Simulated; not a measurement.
V$_{3}$Pt: do energies and stresses tell the same story?

Theory: DFT PBE, scalar-relativistic, plane waves, PAW.

Plane waves to 420 eV, a k mesh through Γ of 12×12×12 on the computed 4-atom cell and Gaussian smearing (0.10 eV); no spin polarisation.

Relaxed cell: Pm-3m, a = 3.830 Å, b = 3.830 Å, c = 3.830 Å, α = 90.00°, β = 90.00°, γ = 90.00°, 4 atoms in the primitive cell. Whether it is the stable form of this composition wasn't checked.

Energies at zero smearing and pressures from the stress tensor, at volumes with shape and atoms relaxed:
```csv
V (Å³/atom),E − E(first) (meV/atom),P (GPa)
12.360,0.00,35.49
12.782,-78.17,24.39
13.203,-129.39,14.93
13.625,-157.63,6.87
14.046,-166.29,0.00
14.467,-158.25,-5.85
14.889,-136.01,-10.81
15.451,-87.92,-16.28
```

Task: Check P = −dE/dV between neighbouring volumes, and get the bulk modulus from the pressures alone.

Result: With 1 eV/Å³ = 160.2 GPa:
| middle V (Å³/atom) | −ΔE/ΔV (GPa) | mean P (GPa) |
| --- | --- | --- |
| 12.571 | 29.722 | 29.935 |
| 12.992 | 19.475 | 19.657 |
| 13.414 | 10.738 | 10.898 |
| 13.835 | 3.291 | 3.434 |
| 14.257 | -3.056 | -2.923 |
| 14.678 | -8.457 | -8.330 |
| 15.170 | -13.713 | -13.547 |

The two differ by 0.21 GPa at most. The mean of two end pressures misses the average over a step by about ΔV² P″/12, up to 0.15 GPa here; with that taken off 0.07 GPa remains. The stress is the derivative of the free energy, not of the energy at zero smearing, and with free energies 0.00 GPa remains. Around V = 14.046 Å³/atom, the two neighbours give B = −V ΔP/ΔV = 14.046 × 12.71 / 0.843 = 211.9 GPa, against B0 = 210.9 GPa from the Birch–Murnaghan fit of the energies.

Spin-orbit coupling is left out, which matters for the bands of heavy elements.

A ferromagnetic start lost its moments in a first run, so spin was left out; other magnetic orders weren't tried.

Wall times with 4 atoms in the input, where recorded: PBE single point (8 runs), 7.9 to 59 s each on one thread (processor not recorded); PBE cell relaxation, 18 s on 2 threads of Arm Neoverse V1. Launch command of the longest: `dft run input.yaml --threads 1 --pin off --max-ram 2560MiB --backend cpu --events-out ev --progress --plain --runs-dir out`. The times give a sense of scale, and aren't a controlled comparison. Some hosts were shared, and the program was a development build.
